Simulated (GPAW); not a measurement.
# SnAs (Fm-3m) in GPAW: further runs, part 2 of 2

GPAW 26.7.0. The steps go on from the part before.

## (3) Single point, PBE

Contents of run.py:

```python
from ase import Atoms
from ase.dft.bandgap import bandgap
from ase.io import write
from ase.units import GPa
from gpaw import GPAW, PW

atoms = Atoms(['Sn', 'As'],
              cell=[[0.0, 2.8405, 2.8405],
                    [2.8405, 0.0, 2.8405],
                    [2.8405, 2.8405, 0.0]],
              scaled_positions=[[0.0, 0.0, 0.0],
                                [0.5, 0.5, 0.5]],
              pbc=True)

calc = GPAW(mode=PW(600),
            xc='PBE',
            kpts={'size': (8, 8, 8), 'gamma': True},
            occupations={'name': 'methfessel-paxton', 'order': 0, 'width': 0.05},
            nbands=18,
            convergence={'density': 1e-05, 'energy': 1e-05},
            maxiter=150,
            txt='gpaw.txt')
atoms.calc = calc
energy = atoms.get_potential_energy()
forces = atoms.get_forces()
stress = atoms.get_stress()
calc.write('gs.gpw')
write('result.traj', atoms)
print(f'Energy: {energy:.6f} eV')
print('Forces (eV/A):')
print(forces.round(4))
print('Stress (GPa):', (stress / GPa).round(3))
print('Fermi level:', round(calc.get_fermi_level(), 4), 'eV')
print(f'Gap: {bandgap(calc)[0]:.4f} eV, direct: {bandgap(calc, direct=True)[0]:.4f} eV')
```

Potentials or basis: GPAW PAW data sets (gpaw-data 1.2.1), pw.

Started as:

```bash
$ OMP_NUM_THREADS=1 python run.py
```

gpaw.txt:

```text
__  _  _
 | _ |_)|_||  |
 |__||  | ||/\| - 26.7.0

Input parameters:
  mode=PW(ecut=600.0),
  convergence={'density': 1e-05, 'energy': 1e-05},
  kpts=MonkhorstPack(size=(8, 8, 8), gamma=True),
  maxiter=150,
  nbands=18,
  occupations=Occupations(name='methfessel-paxton', order=0, width=0.05),
  xc=XC(name='PBE')

Diagonalizing LCAO Hamiltonian
Converting LCAO to pw mode

                As

       Sn

Atoms  # Å, Bohr magnetons
|   | symbol |        x |        y |        z |    initial magnetic moments |
|---|--------|----------|----------|----------|-----------------------------|
| 0 |     Sn | 0.000000 | 0.000000 | 0.000000 | ( 0.0000,  0.0000,  0.0000) |
| 1 |     As | 2.840500 | 2.840500 | 2.840500 | ( 0.0000,  0.0000,  0.0000) |

Unit cell  # Å
| periodic |        x |        y |        z |  lengths |    angles |
|----------|----------|----------|----------|----------|-----------|
|      yes | 0.000000 | 2.840500 | 2.840500 | 4.017074 | 60.000000 |
|      yes | 2.840500 | 0.000000 | 2.840500 | 4.017074 | 60.000000 |
|      yes | 2.840500 | 2.840500 | 0.000000 | 4.017074 | 60.000000 |

Number of symmetries: 48
Symmetry operations  # r_c * U_cc + t_c -> r_c
|    | kind |            matrix            |
|----|------|------------------------------|
|  0 |  σ   |  1, 0, 0,  1, 0,-1,  1,-1, 0 |
|  1 |  C2  |  1, 0, 0,  1,-1, 0,  1, 0,-1 |
|  2 |  E   |  1, 0, 0,  0, 1, 0,  0, 0, 1 |
|  3 |  σ   |  1, 0, 0,  0, 0, 1,  0, 1, 0 |
|  4 |  C4  |  1, 0,-1,  1, 0, 0,  1,-1, 0 |
|  5 |  S6  |  1, 0,-1,  1,-1, 0,  1, 0, 0 |
|  6 |  σ   |  1, 0,-1,  0, 1,-1,  0, 0,-1 |
|  7 |  C3  |  1, 0,-1,  0, 0,-1,  0, 1,-1 |
|  8 |  S6  |  1,-1, 0,  1, 0, 0,  1, 0,-1 |
|  9 |  C4  |  1,-1, 0,  1, 0,-1,  1, 0, 0 |
| 10 |  C3  |  1,-1, 0,  0,-1, 1,  0,-1, 0 |
| 11 |  σ   |  1,-1, 0,  0,-1, 0,  0,-1, 1 |
| 12 |  σ   |  0, 1, 0,  1, 0, 0,  0, 0, 1 |
| 13 |  C4  |  0, 1, 0,  0, 1,-1, -1, 1, 0 |
| 14 |  C3  |  0, 1, 0,  0, 0, 1,  1, 0, 0 |
| 15 |  S6  |  0, 1, 0, -1, 1, 0,  0, 1,-1 |
| 16 |  C2  |  0, 1,-1,  1, 0,-1,  0, 0,-1 |
| 17 |  σ   |  0, 1,-1,  0, 1, 0, -1, 1, 0 |
| 18 |  S4  |  0, 1,-1,  0, 0,-1,  1, 0,-1 |
| 19 |  C4  |  0, 1,-1, -1, 1, 0,  0, 1, 0 |
| 20 |  C3  |  0, 0, 1,  1, 0, 0,  0, 1, 0 |
| 21 |  σ   |  0, 0, 1,  0, 1, 0,  1, 0, 0 |
| 22 |  S6  |  0, 0, 1,  0,-1, 1, -1, 0, 1 |
| 23 |  C4  |  0, 0, 1, -1, 0, 1,  0,-1, 1 |
| 24 |  S4  |  0, 0,-1,  1, 0,-1,  0, 1,-1 |
| 25 |  C3  |  0, 0,-1,  0, 1,-1,  1, 0,-1 |
| 26 |  C2  |  0, 0,-1,  0,-1, 0, -1, 0, 0 |
| 27 |  S6  |  0, 0,-1, -1, 0, 0,  0,-1, 0 |
| 28 |  S4  |  0,-1, 1,  1,-1, 0,  0,-1, 0 |
| 29 |  C4  |  0,-1, 1,  0, 0, 1, -1, 0, 1 |
| 30 |  C2  |  0,-1, 1,  0,-1, 0,  1,-1, 0 |
| 31 |  σ   |  0,-1, 1, -1, 0, 1,  0, 0, 1 |
| 32 |  C3  |  0,-1, 0,  1,-1, 0,  0,-1, 1 |
| 33 |  S6  |  0,-1, 0,  0, 0,-1, -1, 0, 0 |
| 34 |  S4  |  0,-1, 0,  0,-1, 1,  1,-1, 0 |
| 35 |  C2  |  0,-1, 0, -1, 0, 0,  0, 0,-1 |
| 36 |  C2  | -1, 1, 0,  0, 1, 0,  0, 1,-1 |
[... 104 lines left out ...]
    |    d |        |       0.000 |    1.058 |

    Using partial waves for As as LCAO basis

Reference energy: -229513.666907  # eV

eigensolver:
  PPCG
  Converge bands: occupied
  niter=2

density mixing:
  MSR1-Mixer
  Pratt-step length: 0.05
  Maximum mixing coefficient: 0.75
  Old densities: 10
  SVD Regularization: 0.005
  Good broyden scale: 1.0
  Trust region scale: 1.0
  Backstep threshold: 4.0
  History deletion threshold: 6.0
  Fourier metric: weight=20.0, sigma=0.015

occupation numbers:
  Methfessel-Paxton:
    width: 0.0500  # eV
    order: 0

poisson solver:
  ecut: 4800.0  # eV

xc functional:
  name: PBE with 2 nearest neighbor stencil

convergence criteria:
- Maximum integral of absolute [dens]ity change: 1e-05 electrons / valence electron
- Maximum [total energy] change in last 3 cyles: 1e-05 eV / valence electron
- Maximum integral of absolute [eigenst]ate change: 4e-08 eV^2 / valence electron
maximum number of iterations: 150

SCF iterations
|iter     | |      energy | eigst |  dens |
|---------|-|-------------|-------|-------|
|iter:   1| |   -8.847818 | -0.07 |       |
|iter:   2| |   -8.830542 | -2.57 | -1.36 |
|iter:   3| |   -8.769590 | -2.36 | -1.40 |
|iter:   4| |   -8.771575 | -3.88 | -2.01 |
|iter:   5| |   -8.771891 | -4.41 | -2.51 |
|iter:   6| |   -8.771899 | -6.10 | -3.37 |
|iter:   7| |   -8.771899c| -7.08 | -4.03 |
|iter:   8| |   -8.771899c| -7.80c| -4.82 |
|iter:   9| |   -8.771899c| -8.16c| -5.78c|

Converged in 9 steps
Energy contributions relative to reference atoms: (reference = -229513.666907)

Energy contributions:
  Kinetic:          18.553616
  Coulomb:         -16.774628
  Zero:             -0.033373
  External:          0.000000
  Xc:              -10.516066
  Entropy:          -0.002897
  Spinorbit:         0.000000
  ----------------------------
  Free energy:      -8.773348
  Extrapolated:     -8.771899

dipole moment: (-19.158674, -19.158674, -19.158674)  # |e|*Ang

Fermi level: 7.477
Eigenvalues  # (at kpt = [0.000, 0.000, 0.000])
| band index |      eig [eV] | occ [0-2] |
|------------|---------------|-----------|
|          0 |       -14.036 |     2.000 |
|        ... |               |           |
|          2 |       -14.024 |     2.000 |
|          3 |       -14.024 |     2.000 |
|          4 |       -14.024 |     2.000 |
|          5 |        -5.795 |     2.000 |
|          6 |         5.085 |     2.000 |
|          7 |         6.420 |     2.000 |
[... 8 lines left out ...]
|         16 |        15.657 |     0.000 |
|         17 |        16.491 |     0.000 |

No gap
No difference between direct/indirect transitions

Forces  # eV/Ang
|        x |       y |       z |
|----------|---------|---------|
|  0.00000 | 0.00000 | 0.00000 |  # Sn   0
| -0.00000 | 0.00000 | 0.00000 |  # As   1

Stress tensor  # eV/Ang^3
|         x |         y |         z |
|-----------|-----------|-----------|
| -0.028972 |  0.000000 |  0.000000 |
|  0.000000 | -0.028972 |  0.000000 |
|  0.000000 |  0.000000 | -0.028972 |

# Writing to gs.gpw (mode='')
```

stdout:

```text
Energy: -8.771899 eV
Forces (eV/A):
[[ 0.  0.  0.]
 [-0.  0.  0.]]
Stress (GPa): [-4.642 -4.642 -4.642  0.     0.     0.   ]
Fermi level: 7.477 eV
Gap: 0.0000 eV, direct: 0.0000 eV
```

What came out:

| Item | Value |
| --- | --- |
| Free energy | -8.7733 eV |
| Pressure | 4.6 GPa |
| Band gap on the k mesh | none (metal or under the smearing width) |

Levels at points of the mesh, in eV from the Fermi level:
| k point | band 7 | band 8 | band 9 | band 10 | band 11 | band 12 |
| --- | --- | --- | --- | --- | --- | --- |
| (0.00, 0.00, 0.00) | -2.39 | -1.06 | -1.06 | -1.06 | 5.67 | 5.67 |
| (0.50, 0.50, 0.00) | -5.90 | -5.42 | -3.32 | -3.32 | 2.76 | 7.80 |
| (0.50, 0.50, 0.50) | -8.52 | -0.57 | -0.57 | 0.99 | 1.43 | 1.43 |

## (4) Single point, RPBE

Contents of run.py:

```python
from ase.dft.bandgap import bandgap
from ase.io import read, write
from ase.units import Bohr, GPa
from gpaw import GPAW, PW
from gpaw.elf import elf_from_dft_calculation

atoms = read('POSCAR')

calc = GPAW(mode=PW(600),
            xc='RPBE',
            kpts={'size': (8, 8, 8), 'gamma': True},
            occupations={'name': 'methfessel-paxton', 'order': 0, 'width': 0.02},
            nbands=18,
            convergence={'density': 1e-05, 'energy': 1e-05},
            maxiter=150,
            txt='gpaw.txt')
atoms.calc = calc
energy = atoms.get_potential_energy()
forces = atoms.get_forces()
stress = atoms.get_stress()
calc.write('gs.gpw')
write('result.traj', atoms)
print(f'Energy: {energy:.6f} eV')
print('Forces (eV/A):')
print(forces.round(4))
print('Stress (GPa):', (stress / GPa).round(3))
print('Fermi level:', round(calc.get_fermi_level(), 4), 'eV')
print(f'Gap: {bandgap(calc)[0]:.4f} eV, direct: {bandgap(calc, direct=True)[0]:.4f} eV')

# fields on the real-space grid
write('density.cube', atoms, data=calc.get_pseudo_density() * Bohr**3)
write('potential.cube', atoms, data=calc.get_electrostatic_potential())
write('elf.cube', atoms, data=elf_from_dft_calculation(calc).data)
```

Contents of POSCAR:

```
SnAs
1.0
    0.0000000000      2.8405000000      2.8405000000
    2.8405000000      0.0000000000      2.8405000000
    2.8405000000      2.8405000000      0.0000000000
Sn As
1 1
Direct
    0.0000000000      0.0000000000      0.0000000000
    0.5000000000      0.5000000000      0.5000000000
```

Potentials or basis: the program's PAW data sets (release 1.2.1) made for this functional, pw.

Started as:

```bash
$ OMP_NUM_THREADS=1 python run.py
```

It converged, with:

* Free energy: -7.9889 eV
* Pressure: 6.3 GPa
* Band gap on the k mesh: none (metal or under the smearing width)

Levels at points of the mesh, in eV from the Fermi level:
| k point | band 6 | band 7 | band 8 | band 9 | band 10 | band 11 | band 12 | band 13 |
| --- | --- | --- | --- | --- | --- | --- | --- | --- |
| (0.00, 0.00, 0.00) | -13.28 | -2.33 | -1.09 | -1.09 | -1.09 | 5.68 | 5.68 | 5.68 |
| (0.50, 0.50, 0.00) | -10.54 | -5.93 | -5.40 | -3.36 | -3.36 | 2.73 | 7.81 | 7.81 |
| (0.50, 0.50, 0.50) | -11.13 | -8.52 | -0.62 | -0.62 | 1.00 | 1.42 | 1.42 | 2.62 |

## (5) Single point, LDA

Contents of run.py:

```python
from ase import Atoms
from ase.dft.bandgap import bandgap
from ase.io import write
from ase.units import GPa
from gpaw import GPAW, PW

atoms = Atoms(['Sn', 'As'],
              cell=[[0.0, 2.8405, 2.8405],
                    [2.8405, 0.0, 2.8405],
                    [2.8405, 2.8405, 0.0]],
              scaled_positions=[[0.0, 0.0, 0.0],
                                [0.5, 0.5, 0.5]],
              pbc=True)

calc = GPAW(mode=PW(600),
            xc='LDA',
            kpts={'size': (8, 8, 8), 'gamma': True},
            occupations={'name': 'methfessel-paxton', 'order': 0, 'width': 0.02},
            nbands=18,
            convergence={'density': 1e-05, 'energy': 1e-05},
            maxiter=150,
            txt='gpaw.txt')
atoms.calc = calc
energy = atoms.get_potential_energy()
forces = atoms.get_forces()
stress = atoms.get_stress()
calc.write('gs.gpw')
write('result.traj', atoms)
print(f'Energy: {energy:.6f} eV')
print('Forces (eV/A):')
print(forces.round(4))
print('Stress (GPa):', (stress / GPa).round(3))
print('Fermi level:', round(calc.get_fermi_level(), 4), 'eV')
print(f'Gap: {bandgap(calc)[0]:.4f} eV, direct: {bandgap(calc, direct=True)[0]:.4f} eV')
```

Started as:

```bash
$ OMP_NUM_THREADS=1 python run.py
```

Results (log left out):

```
Free energy            : -10.2638 eV
Pressure               : -0.5 GPa
Band gap on the k mesh : none (metal or under the smearing width)
```

Levels at points of the mesh, in eV from the Fermi level:
```
           k point  band 6  band 7  band 8  band 9  band 10  band 11  band 12  band 13  band 14
(0.00, 0.00, 0.00)  -13.25   -2.54   -0.99   -0.99    -0.99     5.63     5.63     5.63     6.23
(0.50, 0.50, 0.00)  -10.51   -5.83   -5.51   -3.25    -3.25     2.86     7.73     7.73     9.29
(0.50, 0.50, 0.50)  -11.10   -8.52   -0.48   -0.48     0.97     1.45     1.45     2.56    10.06
```

## (6) Overview

| level | potentials or basis | smearing | gap on the mesh (eV) | pressure (GPa) |
| --- | --- | --- | --- | --- |
| PBE | GPAW PAW data sets (gpaw-data 1.2.1), pw | gaussian 0.03 eV | none | 4.6 |
| PBE | GPAW PAW data sets (gpaw-data 1.2.1), pw | gaussian 0.05 eV | none | 4.6 |
| RPBE | the program's PAW data sets (release 1.2.1) made for this functional, pw | gaussian 0.02 eV | none | 6.3 |
| LDA | the program's PAW data sets (release 1.2.1) made for this functional, pw | gaussian 0.02 eV | none | -0.5 |

Alike in all rows: task single point; no spin polarisation; cell as given; k mesh 8 × 8 × 8; cutoff (eV) 600.

Total energies depend on the potentials used, so only differences within one code and one set of settings carry meaning.
